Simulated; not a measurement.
## LuPO4: field gradients at two levels of theory

Cell: an entry of the Crystallography Open Database (COD), its atoms then relaxed with PBE in this cell.

Space group I4_1/amd:1 (No. 141); a = 6.7920, c = 5.9550 Å.

| site | Wyckoff | site symmetry | x | y | z |
| --- | --- | --- | --- | --- | --- |
| Lu | 4a | -4m2 | 0.0000 | 0.5000 | 0.2500 |
| P | 4b | -4m2 | 0.0000 | 0.0000 | 0.5000 |
| O | 16h | .m. | 0.0000 | 0.1777 | 0.3372 |

One atom of each set is listed; the run and its k-mesh use a cell of 12 atoms with edges of 5.65, 5.65, 5.65 Å.

First run. All values are calculated (DFT, PBE, plane waves and PAW, scalar-relativistic, 420 eV cutoff, Γ-centred 5×5×5 k-points, Fermi–Dirac smearing 0.02 eV), not measured.

```
site  V_zz (10²¹ V/m²)     η
  Lu             -2.85  0.00
   P             -0.58  0.00
   O              9.19  0.22
```

Second run. The same atoms and settings, except that the functional is r2SCAN and the cutoff is 500 eV.

(1) What does the second run give?

Results:

(1) 

| site | V_zz | η | change of V_zz |
| --- | --- | --- | --- |
| Lu | -2.22 | 0.00 | +0.63 |
| P | -0.77 | 0.00 | -0.19 |
| O | 9.36 | 0.19 | +0.17 |

The largest change of V_zz is on Lu, from -2.85 to -2.22. In per cent, |V_zz| changes by -22 on Lu, +33 on P, +2 on O (all sites that start above 0.5).

Without spin–orbit coupling the gradients at and beside Lu can be off by some per cent, at some sites by more.
For the first run: At this cell the PBE pressure is 5 GPa, so with PBE the cell would grow if it were relaxed.
For the second run: The largest force is 0.5 eV/Å, so the atoms aren't at the calculated equilibrium and relaxing them would move these values.

Of two timed runs behind this (inputs of 12 atoms), the shorter needed 30 s of wall time and the longer 33 s, on one thread of Arm Neoverse V2. Launch command: `dft run input.yaml --threads 1 --pin off --max-ram 2560MiB --backend cpu --events-out ev --progress --plain --runs-dir out`. The hosts were shared, so the times are rough. The program was a development build.
